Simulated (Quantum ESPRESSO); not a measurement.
Crystal: BiO.

```
Bi O
1.0
     1.99990    1.15464    3.12233
    -1.99990    1.15464    3.12233
     0.00000   -2.30928    3.12233
Bi O
1 1
Cartesian
  0.0000 0.0000 0.0681
  0.0000 0.0000 2.5078
```

The cell comes from a database or a generator and needn't be the stable form of this composition.

Program: Quantum ESPRESSO 7.5. Alike in all runs: no spin polarisation; cell as given; smearing fermi-dirac 0.05 eV.

Problem. Order these runs on this cell by their pressure, lowest first.
A. level PBE; potentials or basis SSSP 1.3 efficiency PBE; k mesh 8 × 8 × 8; cutoff (eV) 748; SCF threshold 4e-10 Ry
B. level LDA; potentials or basis PseudoDojo 0.4.1 SR LDA standard; k mesh 8 × 8 × 8; cutoff (eV) 1143; SCF threshold 4e-10 Ry; form of the LDA correlation PW92
C. level r2SCAN; potentials or basis SG15 PBE 1.2; k mesh 6 × 6 × 6; cutoff (eV) 1197; SCF threshold 1e-08 Ry; symmetry off

Solution. B (-4.8 GPa), C (-2.5 GPa), A (0.2 GPa).

Caveats: an odd number of electrons without spin polarisation forces a metal; a magnetic or distorted state may lie lower; the potentials were made for another functional, which shifts forces and pressure (some runs).

Wall-clock times with 2 atoms in the input: PBE single point, 21 s; LDA band structure, 68 s; r2SCAN band structure, 4.6 min. They ran on 2 MPI ranks of AMD EPYC 7R43 (Zen 3). This isn't a like-for-like benchmark. The hosts were shared with other jobs.
